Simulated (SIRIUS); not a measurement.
# CsI under changes of volume

One of the cells (60.742 Å³/atom); the others are scaled copies at fixed shape and fractional positions:

```
Cs I
1.0
     0.00000    3.93094    3.93094
     3.93094    0.00000    3.93094
     3.93094    3.93094    0.00000
Cs I
1 1
Direct
  0.00000 0.00000 0.00000
  0.50000 0.50000 0.50000
```

The cell comes from a database or a generator and needn't be the stable form of this composition.

| Item | Value |
| --- | --- |
| Program | SIRIUS 7.10.0 |
| Functional | PBE |
| Potentials or basis | PseudoDojo 0.4.1 PBE standard (scalar relativistic) |
| Cutoff | 960 eV |
| Density cutoff | 3840 eV |
| k mesh | 6 × 6 × 6 |
| Occupations | fermi-dirac, width 0.05 eV |
| Spin | no spin polarisation |

| volume (Å³/atom) | energy over the lowest point (meV/atom) | pressure (GPa) | gap on the mesh (eV) |
| --- | --- | --- | --- |
| 55.978 | 10.35 | 0.8 | 4.03 |
| 57.169 | 5.40 | 0.5 | 3.99 |
| 58.360 | ? | ? | ? |
| 60.742 | 0.00 | 0.0 | 3.86 |
| 61.933 | 0.78 | -0.2 | 3.82 |
| 63.124 | 2.60 | -0.3 | 3.78 |

**Question.** What does the run at 58.360 Å³/atom give?

**Answer.** Energy over the lowest point 2.15 meV/atom; pressure 0.3 GPa; gap on the mesh 3.94 eV.

Worked out: A Birch-Murnaghan fit of order 3 (a polynomial in V^(-2/3)) to the other rows has its minimum at 60.53 Å³/atom with B0 = V·E''(V) = 8.2 GPa and B' = 5.2. It gives 2.15 meV/atom at 58.360 Å³/atom, against the run's 2.15, and -dE/dV = 0.3 GPa, against 0.3. A straight line through the other rows of the gap, of slope -2.1 eV per unit of ln V, gives 3.94 eV, against the run's 3.94.

Energies are extrapolated to zero smearing.

Caveats: spin-orbit coupling is left out, which moves the levels of the heavy elements.

A mesh can miss the band edges.

Cost: 6 timed runs behind this (PBE single point; inputs of 2 atoms) needed 75 to 85 s of wall time each (median 80 s), on one thread of Arm Neoverse V2. The hosts were shared with other jobs.
